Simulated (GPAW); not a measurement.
# TiO2 (P4_2/mnm) in GPAW: notebook

The runs below take TiO2 through relaxation of cell and atoms, with PW91, SOGGA.

All numbers are computed with GPAW 26.7.0; they aren't measurements. Logs are shortened: lines on timing, memory, paths and dates and some standing lists are left out, and cuts for length are marked. The log counts tension as positive stress, the text compression.

## Step 1: Starting point

It takes space group P4_2/mnm (No. 136, tetragonal). Conventional cell: a = 4.600 Å, b = 4.600 Å, c = 2.959 Å, α = 90.00°, β = 90.00°, γ = 90.00°. Ti (site symmetry mmm) is surrounded by 6 O at 1.95 to 1.98 Å. O (site symmetry m2m) has 3 Ti at 1.95 to 1.98 Å as nearest neighbours.

The cell is a database's computed one.

## Step 2: Relaxation of cell and atoms, PW91

Input file run.py:

```python
from ase.filters import FrechetCellFilter
from ase.io import read, write
from ase.optimize import BFGS
from gpaw import GPAW, PW, setup_paths

setup_paths.insert(0, '.')

atoms = read('TiO2.xyz')

calc = GPAW(mode=PW(800),
            xc='GGA_X_PW91+GGA_C_PW91',
            kpts={'size': (4, 4, 6), 'gamma': True},
            occupations={'name': 'fermi-dirac', 'width': 0.05},
            nbands=43,
            convergence={'density': 1e-06, 'energy': 1e-06, 'eigenstates': 1e-10},
            maxiter=150,
            txt='gpaw.txt')
atoms.calc = calc
opt = BFGS(FrechetCellFilter(atoms), trajectory='relax.traj', logfile='-')
done = opt.run(fmax=0.05, steps=40)
calc.write('gs.gpw')
write('result.traj', atoms)
print('Converged:', done)
print('Cell:', atoms.cell.cellpar().round(4))
print('Volume:', round(atoms.get_volume(), 4))
print(atoms.get_scaled_positions().round(5))
```

Input file TiO2.xyz:

```xyz
6
Lattice="4.5998373239 0.0000000000 0.0000000000 0.0000000000 4.5998373239 0.0000000000 0.0000000000 0.0000000000 2.9592135600" Properties=species:S:1:pos:R:3 pbc="T T T"
Ti     0.0000000000      0.0000000000      1.4796067800
Ti     2.2999186620      2.2999186620      0.0000000000
O      1.3998285662      1.3998285662      1.4796067800
O      0.9000900958      3.6997472281      0.0000000000
O      3.6997472281      0.9000900958      0.0000000000
O      3.2000087577      3.2000087577      1.4796067800
```

Potentials or basis: PAW data sets generated in the run's folder for this functional, pw.

Command:

```bash
gpaw-setup -f GGA_X_PW91+GGA_C_PW91 O Ti
OMP_NUM_THREADS=1 python run.py
```

gpaw.txt:

```text
__  _  _
 | _ |_)|_||  |
 |__||  | ||/\| - 26.7.0

Input parameters:
  mode=PW(ecut=800.0),
  convergence={'density': 1e-06, 'energy': 1e-06, 'eigenstates': 1e-10},
  kpts=MonkhorstPack(size=(4, 4, 6), gamma=True),
  maxiter=150,
  nbands=43,
  occupations=Occupations(name='fermi-dirac', width=0.05),
  xc=XC(name='GGA_X_PW91+GGA_C_PW91')

Diagonalizing LCAO Hamiltonian
Converting LCAO to pw mode
    .----------.
   /|          |
  / |          |
 *  |      O   |
 |  .O---------.
 Ti/  O Ti    /
 |/       O  /
 *----------*

Atoms  # Å, Bohr magnetons
|   | symbol |        x |        y |        z |    initial magnetic moments |
|---|--------|----------|----------|----------|-----------------------------|
| 0 |     Ti | 0.000000 | 0.000000 | 1.479607 | ( 0.0000,  0.0000,  0.0000) |
| 1 |     Ti | 2.299919 | 2.299919 | 0.000000 | ( 0.0000,  0.0000,  0.0000) |
| 2 |      O | 1.399829 | 1.399829 | 1.479607 | ( 0.0000,  0.0000,  0.0000) |
| 3 |      O | 0.900090 | 3.699747 | 0.000000 | ( 0.0000,  0.0000,  0.0000) |
| 4 |      O | 3.699747 | 0.900090 | 0.000000 | ( 0.0000,  0.0000,  0.0000) |
| 5 |      O | 3.200009 | 3.200009 | 1.479607 | ( 0.0000,  0.0000,  0.0000) |

Unit cell  # Å
| periodic |        x |        y |        z |  lengths |    angles |
|----------|----------|----------|----------|----------|-----------|
|      yes | 4.599837 | 0.000000 | 0.000000 | 4.599837 | 90.000000 |
|      yes | 0.000000 | 4.599837 | 0.000000 | 4.599837 | 90.000000 |
|      yes | 0.000000 | 0.000000 | 2.959214 | 2.959214 | 90.000000 |

Number of symmetries: 8
Symmetry operations  # r_c * U_cc + t_c -> r_c
|   | kind |            matrix            |
|---|------|------------------------------|
| 0 |  E   |  1, 0, 0,  0, 1, 0,  0, 0, 1 |
| 1 |  σ   |  1, 0, 0,  0, 1, 0,  0, 0,-1 |
| 2 |  σ   |  0, 1, 0,  1, 0, 0,  0, 0, 1 |
| 3 |  C2  |  0, 1, 0,  1, 0, 0,  0, 0,-1 |
| 4 |  σ   |  0,-1, 0, -1, 0, 0,  0, 0, 1 |
| 5 |  C2  |  0,-1, 0, -1, 0, 0,  0, 0,-1 |
| 6 |  C2  | -1, 0, 0,  0,-1, 0,  0, 0, 1 |
| 7 |  i   | -1, 0, 0,  0,-1, 0,  0, 0,-1 |
[... 192 lines left out ...]
Gap: 1.865 eV
Transition (v -> c):
  (s=0, k=0, n=23, [0.00, 0.00, 0.00]) -> (s=0, k=0, n=24, [0.00, 0.00, 0.00])
No difference between direct/indirect transitions

Stress tensor  # eV/Ang^3
|         x |         y |         z |
|-----------|-----------|-----------|
| -0.028935 | -0.000000 |  0.000000 |
| -0.000000 | -0.028935 |  0.000000 |
|  0.000000 |  0.000000 | -0.026797 |

Forces  # eV/Ang
|        x |        y |       z |
|----------|----------|---------|
| -0.00000 | -0.00000 | 0.00000 |  # Ti   0
|  0.00000 |  0.00000 | 0.00000 |  # Ti   1
| -0.01527 | -0.01527 | 0.00000 |  # O    2
|  0.01527 | -0.01527 | 0.00000 |  # O    3
| -0.01527 |  0.01527 | 0.00000 |  # O    4
|  0.01527 |  0.01527 | 0.00000 |  # O    5

Interpolating wave functions to new cell

                 O
            O
       Ti   O
              Ti
                 O

Atoms  # Å, Bohr magnetons
|   | symbol |         x |         y |        z |    initial magnetic moments |
|---|--------|-----------|-----------|----------|-----------------------------|
| 0 |     Ti | -0.000000 | -0.000000 | 1.480592 | ( 0.0000,  0.0000,  0.0000) |
| 1 |     Ti |  2.301573 |  2.301573 | 0.000000 | ( 0.0000,  0.0000,  0.0000) |
| 2 |      O |  1.400617 |  1.400617 | 1.480592 | ( 0.0000,  0.0000,  0.0000) |
| 3 |      O |  0.900956 |  3.702190 | 0.000000 | ( 0.0000,  0.0000,  0.0000) |
| 4 |      O |  3.702190 |  0.900956 | 0.000000 | ( 0.0000,  0.0000,  0.0000) |
| 5 |      O |  3.202528 |  3.202528 | 1.480592 | ( 0.0000,  0.0000,  0.0000) |

Unit cell  # Å
| periodic |        x |        y |        z |  lengths |    angles |
|----------|----------|----------|----------|----------|-----------|
|      yes | 4.603145 | 0.000000 | 0.000000 | 4.603145 | 90.000000 |
|      yes | 0.000000 | 4.603145 | 0.000000 | 4.603145 | 90.000000 |
|      yes | 0.000000 | 0.000000 | 2.961184 | 2.961184 | 90.000000 |

Number of symmetries: 8
Symmetry operations  # r_c * U_cc + t_c -> r_c
|   | kind |            matrix            |
[... 255 lines left out ...]
| 7 |  i   | -1, 0, 0,  0,-1, 0,  0, 0,-1 |
[... 213 lines left out ...]
                 O
            O
       Ti   O
              Ti
                 O

Atoms  # Å, Bohr magnetons
|   | symbol |        x |         y |         z |    initial magnetic moments |
|---|--------|----------|-----------|-----------|-----------------------------|
| 0 |     Ti | 0.000000 | -0.000000 |  1.488098 | ( 0.0000,  0.0000,  0.0000) |
| 1 |     Ti | 2.315191 |  2.315191 |  0.000000 | ( 0.0000,  0.0000,  0.0000) |
| 2 |      O | 1.409245 |  1.409245 |  1.488098 | ( 0.0000,  0.0000,  0.0000) |
| 3 |      O | 0.905946 |  3.724436 |  0.000000 | ( 0.0000,  0.0000,  0.0000) |
| 4 |      O | 3.724436 |  0.905946 | -0.000000 | ( 0.0000,  0.0000,  0.0000) |
| 5 |      O | 3.221137 |  3.221137 |  1.488098 | ( 0.0000,  0.0000,  0.0000) |

Unit cell  # Å
| periodic |         x |         y |         z |  lengths |    angles |
|----------|-----------|-----------|-----------|----------|-----------|
|      yes |  4.630382 | -0.000000 |  0.000000 | 4.630382 | 90.000000 |
|      yes | -0.000000 |  4.630382 | -0.000000 | 4.630382 | 90.000000 |
|      yes |  0.000000 | -0.000000 |  2.976196 | 2.976196 | 90.000001 |

Number of symmetries: 8
Symmetry operations  # r_c * U_cc + t_c -> r_c
|   | kind |            matrix            |
|---|------|------------------------------|
| 0 |  E   |  1, 0, 0,  0, 1, 0,  0, 0, 1 |
| 1 |  σ   |  1, 0, 0,  0, 1, 0,  0, 0,-1 |
| 2 |  σ   |  0, 1, 0,  1, 0, 0,  0, 0, 1 |
| 3 |  C2  |  0, 1, 0,  1, 0, 0,  0, 0,-1 |
| 4 |  σ   |  0,-1, 0, -1, 0, 0,  0, 0, 1 |
| 5 |  C2  |  0,-1, 0, -1, 0, 0,  0, 0,-1 |
| 6 |  C2  | -1, 0, 0,  0,-1, 0,  0, 0, 1 |
| 7 |  i   | -1, 0, 0,  0,-1, 0,  0, 0,-1 |
[... 212 lines left out ...]
                 O
            O
       Ti   O
              Ti
                 O

Atoms  # Å, Bohr magnetons
|   | symbol |        x |        y |         z |    initial magnetic moments |
|---|--------|----------|----------|-----------|-----------------------------|
| 0 |     Ti | 0.000000 | 0.000000 |  1.488040 | ( 0.0000,  0.0000,  0.0000) |
| 1 |     Ti | 2.316988 | 2.316988 |  0.000000 | ( 0.0000,  0.0000,  0.0000) |
| 2 |      O | 1.412916 | 1.412916 |  1.488040 | ( 0.0000,  0.0000,  0.0000) |
| 3 |      O | 0.904072 | 3.729904 | -0.000000 | ( 0.0000,  0.0000,  0.0000) |
| 4 |      O | 3.729904 | 0.904072 | -0.000000 | ( 0.0000,  0.0000,  0.0000) |
| 5 |      O | 3.221061 | 3.221061 |  1.488040 | ( 0.0000,  0.0000,  0.0000) |

Unit cell  # Å
| periodic |        x |         y |         z |  lengths |    angles |
|----------|----------|-----------|-----------|----------|-----------|
|      yes | 4.633977 |  0.000000 |  0.000000 | 4.633977 | 90.000000 |
|      yes | 0.000000 |  4.633977 | -0.000000 | 4.633977 | 90.000000 |
|      yes | 0.000000 | -0.000000 |  2.976080 | 2.976080 | 90.000000 |

Number of symmetries: 8
Symmetry operations  # r_c * U_cc + t_c -> r_c
|   | kind |            matrix            |
|---|------|------------------------------|
| 0 |  E   |  1, 0, 0,  0, 1, 0,  0, 0, 1 |
| 1 |  σ   |  1, 0, 0,  0, 1, 0,  0, 0,-1 |
| 2 |  σ   |  0, 1, 0,  1, 0, 0,  0, 0, 1 |
| 3 |  C2  |  0, 1, 0,  1, 0, 0,  0, 0,-1 |
| 4 |  σ   |  0,-1, 0, -1, 0, 0,  0, 0, 1 |
| 5 |  C2  |  0,-1, 0, -1, 0, 0,  0, 0,-1 |
| 6 |  C2  | -1, 0, 0,  0,-1, 0,  0, 0, 1 |
| 7 |  i   | -1, 0, 0,  0,-1, 0,  0, 0,-1 |
[... 213 lines left out ...]
                 O
            O
       Ti   O
              Ti
                 O

Atoms  # Å, Bohr magnetons
|   | symbol |        x |        y |        z |    initial magnetic moments |
|---|--------|----------|----------|----------|-----------------------------|
| 0 |     Ti | 0.000000 | 0.000000 | 1.487679 | ( 0.0000,  0.0000,  0.0000) |
| 1 |     Ti | 2.317113 | 2.317113 | 0.000000 | ( 0.0000,  0.0000,  0.0000) |
| 2 |      O | 1.413367 | 1.413367 | 1.487679 | ( 0.0000,  0.0000,  0.0000) |
| 3 |      O | 0.903745 | 3.730481 | 0.000000 | ( 0.0000,  0.0000,  0.0000) |
| 4 |      O | 3.730481 | 0.903745 | 0.000000 | ( 0.0000,  0.0000,  0.0000) |
| 5 |      O | 3.220858 | 3.220858 | 1.487679 | ( 0.0000,  0.0000,  0.0000) |

Unit cell  # Å
| periodic |         x |         y |        z |  lengths |    angles |
|----------|-----------|-----------|----------|----------|-----------|
|      yes |  4.634226 | -0.000000 | 0.000000 | 4.634226 | 90.000000 |
|      yes | -0.000000 |  4.634226 | 0.000000 | 4.634226 | 90.000000 |
|      yes |  0.000000 | -0.000000 | 2.975358 | 2.975358 | 90.000000 |

Number of symmetries: 8
Symmetry operations  # r_c * U_cc + t_c -> r_c
|   | kind |            matrix            |
|---|------|------------------------------|
| 0 |  E   |  1, 0, 0,  0, 1, 0,  0, 0, 1 |
| 1 |  σ   |  1, 0, 0,  0, 1, 0,  0, 0,-1 |
| 2 |  σ   |  0, 1, 0,  1, 0, 0,  0, 0, 1 |
| 3 |  C2  |  0, 1, 0,  1, 0, 0,  0, 0,-1 |
| 4 |  σ   |  0,-1, 0, -1, 0, 0,  0, 0, 1 |
| 5 |  C2  |  0,-1, 0, -1, 0, 0,  0, 0,-1 |
| 6 |  C2  | -1, 0, 0,  0,-1, 0,  0, 0, 1 |
| 7 |  i   | -1, 0, 0,  0,-1, 0,  0, 0,-1 |
[... 212 lines left out ...]
                 O
            O
       Ti   O
              Ti
                 O

Atoms  # Å, Bohr magnetons
|   | symbol |        x |        y |         z |    initial magnetic moments |
|---|--------|----------|----------|-----------|-----------------------------|
| 0 |     Ti | 0.000000 | 0.000000 |  1.486643 | ( 0.0000,  0.0000,  0.0000) |
| 1 |     Ti | 2.317562 | 2.317562 | -0.000000 | ( 0.0000,  0.0000,  0.0000) |
| 2 |      O | 1.414102 | 1.414102 |  1.486643 | ( 0.0000,  0.0000,  0.0000) |
| 3 |      O | 0.903460 | 3.731663 | -0.000000 | ( 0.0000,  0.0000,  0.0000) |
| 4 |      O | 3.731663 | 0.903460 | -0.000000 | ( 0.0000,  0.0000,  0.0000) |
| 5 |      O | 3.221022 | 3.221022 |  1.486643 | ( 0.0000,  0.0000,  0.0000) |

Unit cell  # Å
| periodic |         x |         y |         z |  lengths |    angles |
|----------|-----------|-----------|-----------|----------|-----------|
|      yes |  4.635124 | -0.000000 |  0.000000 | 4.635124 | 90.000000 |
|      yes | -0.000000 |  4.635124 | -0.000000 | 4.635124 | 90.000000 |
|      yes |  0.000000 | -0.000000 |  2.973286 | 2.973286 | 90.000001 |

Number of symmetries: 8
Symmetry operations  # r_c * U_cc + t_c -> r_c
|   | kind |            matrix            |
|---|------|------------------------------|
| 0 |  E   |  1, 0, 0,  0, 1, 0,  0, 0, 1 |
| 1 |  σ   |  1, 0, 0,  0, 1, 0,  0, 0,-1 |
| 2 |  σ   |  0, 1, 0,  1, 0, 0,  0, 0, 1 |
| 3 |  C2  |  0, 1, 0,  1, 0, 0,  0, 0,-1 |
| 4 |  σ   |  0,-1, 0, -1, 0, 0,  0, 0, 1 |
| 5 |  C2  |  0,-1, 0, -1, 0, 0,  0, 0,-1 |
| 6 |  C2  | -1, 0, 0,  0,-1, 0,  0, 0, 1 |
| 7 |  i   | -1, 0, 0,  0,-1, 0,  0, 0,-1 |
[... 200 lines left out ...]
Forces  # eV/Ang
|        x |        y |       z |
|----------|----------|---------|
|  0.00000 |  0.00000 | 0.00000 |  # Ti   0
|  0.00000 |  0.00000 | 0.00000 |  # Ti   1
| -0.01890 | -0.01890 | 0.00000 |  # O    2
|  0.01889 | -0.01889 | 0.00000 |  # O    3
| -0.01889 |  0.01889 | 0.00000 |  # O    4
|  0.01890 |  0.01890 | 0.00000 |  # O    5

# Writing to gs.gpw (mode='')
```

It took 7.2 min on 1 thread of Arm Neoverse V1, shared host; peak memory 0.41 GiB.

What came out:

- Free energy: -52.6503 eV
- Relaxed volume: 10.65 Å³/atom
- Relaxed cell: a = 4.635 Å, b = 4.635 Å, c = 2.973 Å, α = 90.00°, β = 90.00°, γ = 90.00°
- Space group after relaxing (to 0.05 Å): P4_2/mnm (No. 136)
- Energy gained by relaxing: 3.4 meV/atom
- Ionic steps: 7
- Pressure after relaxing: 0.1 GPa
- Largest force after relaxing: 0.027 eV/Å
- Band gap on the k mesh: 1.85 eV, direct

Forces on the atoms (eV/Å):
```
Ti   0.000  0.000  0.000
Ti   0.000  0.000  0.000
O   -0.019 -0.019  0.000
O    0.019 -0.019  0.000
O   -0.019  0.019  0.000
O    0.019  0.019  0.000
```

The path:
| step | energy change (eV) | largest force (eV/Å) | pressure (GPa) | volume (Å³) |
| --- | --- | --- | --- | --- |
| 1 | 0.0000 | 0.0216 | 4.52 | 62.61 |
| 2 | -0.0038 | 0.0051 | 3.98 | 62.74 |
| 3 | -0.0190 | 0.0815 | 0.19 | 63.74 |
| 4 | -0.0195 | 0.0636 | 0.00 | 63.81 |
| 5 | -0.0204 | 0.0010 | -0.14 | 63.91 |
| 6 | -0.0205 | 0.0121 | -0.07 | 63.90 |
| 7 | -0.0206 | 0.0267 | 0.07 | 63.88 |

Final structure:
```
Ti O
1.0
     4.63512    0.00000    0.00000
     0.00000    4.63512    0.00000
     0.00000    0.00000    2.97329
Ti O
2 4
Direct
  0.00000 0.00000 0.50000
  0.50000 0.50000 0.00000
  0.30508 0.30508 0.50000
  0.19492 0.80508 0.00000
  0.80508 0.19492 0.00000
  0.69492 0.69492 0.50000
```

Levels at points of the mesh, in eV from the valence-band top:
```csv
k point,band 22,band 23,band 24,band 25,band 26,band 27
"(0.00, 0.00, 0.00)",-0.44,-0.44,0.00,1.85,2.14,2.38
"(0.00, 0.00, 0.50)",-2.25,-1.40,-1.40,2.89,2.89,3.12
"(0.50, 0.00, 0.00)",-1.59,-0.72,-0.72,2.49,2.49,2.95
"(0.50, 0.00, 0.50)",-1.99,-0.99,-0.99,1.89,1.89,3.14
"(0.50, 0.50, 0.00)",-1.27,-1.04,-1.04,1.89,1.89,2.48
"(0.50, 0.50, 0.50)",-1.22,-0.67,-0.67,2.54,2.54,3.16
```

Caveat: the k mesh is coarse; the real-space grid changes only in steps as the cell moves. A k mesh can miss the band edges.

## Step 3: Relaxation of cell and atoms, SOGGA

Changes to run.py since step 2:

```diff
@@ -1,4 +1,5 @@
 from ase.filters import FrechetCellFilter
-from ase.io import read, write
+from ase.io import write
 from ase.optimize import BFGS
+from ase.spacegroup import crystal
 from gpaw import GPAW, PW, setup_paths
@@ -7,6 +8,13 @@
 
-atoms = read('TiO2.xyz')
+# Ti 2b
+# O 4g
+atoms = crystal(['Ti', 'O'],
+                basis=[[0.0, 0.0, 0.5],
+                       [0.30432132, 0.30432132, 0.5]],
+                spacegroup=136, setting=1,  # P4_2/mnm
+                cellpar=[4.59983732, 4.59983732, 2.95921356, 90.0, 90.0, 90.0],
+                primitive_cell=True)
 
 calc = GPAW(mode=PW(800),
-            xc='GGA_X_PW91+GGA_C_PW91',
+            xc='GGA_X_SOGGA+GGA_C_PBE_SOL',
             kpts={'size': (4, 4, 6), 'gamma': True},
@@ -19,3 +27,3 @@
 opt = BFGS(FrechetCellFilter(atoms), trajectory='relax.traj', logfile='-')
-done = opt.run(fmax=0.05, steps=40)
+done = opt.run(fmax=0.02, steps=60)
 calc.write('gs.gpw')
```

Potentials or basis: PAW data sets generated in the run's folder for this functional, pw.

Command:

```bash
gpaw-setup -f GGA_X_SOGGA+GGA_C_PBE_SOL O Ti
OMP_NUM_THREADS=1 python run.py
```

Run time: 5.9 min. Hardware: 1 thread of Arm Neoverse V1, shared host; peak memory 0.34 GiB.

Results (log left out):

| Property | Result |
| --- | --- |
| Free energy | -54.9710 eV |
| Relaxed volume | 10.36 Å³/atom |
| Relaxed cell | a = 4.592 Å, b = 4.592 Å, c = 2.947 Å, α = 90.00°, β = 90.00°, γ = 90.00° |
| Space group after relaxing (to 0.05 Å) | P4_2/mnm (No. 136) |
| Energy gained by relaxing | 0.4 meV/atom |
| Ionic steps | 5 |
| Pressure after relaxing | 0.1 GPa |
| Band gap on the k mesh | 1.85 eV, direct |

Stress tensor (GPa, compression positive):
```
 0.18  0.00  0.00
 0.00  0.18  0.00
 0.00  0.00 -0.12
```

The path:
```csv
step,energy change (eV),largest force (eV/Å),pressure (GPa),volume (Å³)
1,0.0000,0.0328,-1.79,62.61
2,-0.0009,0.0195,-1.55,62.56
3,-0.0020,0.0479,-0.16,62.24
4,-0.0021,0.0392,-0.07,62.22
5,-0.0022,0.0004,0.08,62.16
```

Final structure:
```
CELL_PARAMETERS angstrom
4.59229 0.00000 0.00000
0.00000 4.59229 0.00000
0.00000 0.00000 2.94738
ATOMIC_POSITIONS crystal
Ti 0.00000 0.00000 0.50000
Ti 0.50000 0.50000 0.00000
O 0.30428 0.30428 0.50000
O 0.69572 0.69572 0.50000
O 0.19572 0.80428 0.00000
O 0.80428 0.19572 0.00000
```

Levels at points of the mesh, in eV from the valence-band top:
| k point | band 20 | band 21 | band 22 | band 23 | band 24 | band 25 | band 26 | band 27 | band 28 | band 29 |
| --- | --- | --- | --- | --- | --- | --- | --- | --- | --- | --- |
| (0.00, 0.00, 0.00) | -1.99 | -0.70 | -0.46 | -0.46 | 0.00 | 1.85 | 2.13 | 2.41 | 2.51 | 2.51 |
| (0.00, 0.00, 0.50) | -2.79 | -2.43 | -2.43 | -1.45 | -1.45 | 3.00 | 3.00 | 3.22 | 3.22 | 3.69 |
| (0.50, 0.00, 0.00) | -3.09 | -1.65 | -1.65 | -0.76 | -0.76 | 2.53 | 2.53 | 3.05 | 3.05 | 3.60 |
| (0.50, 0.00, 0.50) | -2.41 | -2.08 | -2.08 | -1.06 | -1.06 | 1.89 | 1.89 | 3.25 | 3.25 | 3.95 |
| (0.50, 0.50, 0.00) | -2.24 | -1.31 | -1.31 | -1.09 | -1.09 | 1.89 | 1.89 | 2.54 | 2.54 | 3.88 |
| (0.50, 0.50, 0.50) | -2.76 | -1.31 | -1.31 | -0.68 | -0.68 | 2.60 | 2.60 | 3.21 | 3.21 | 3.27 |

Caveat: the k mesh is coarse; the real-space grid changes only in steps as the cell moves.
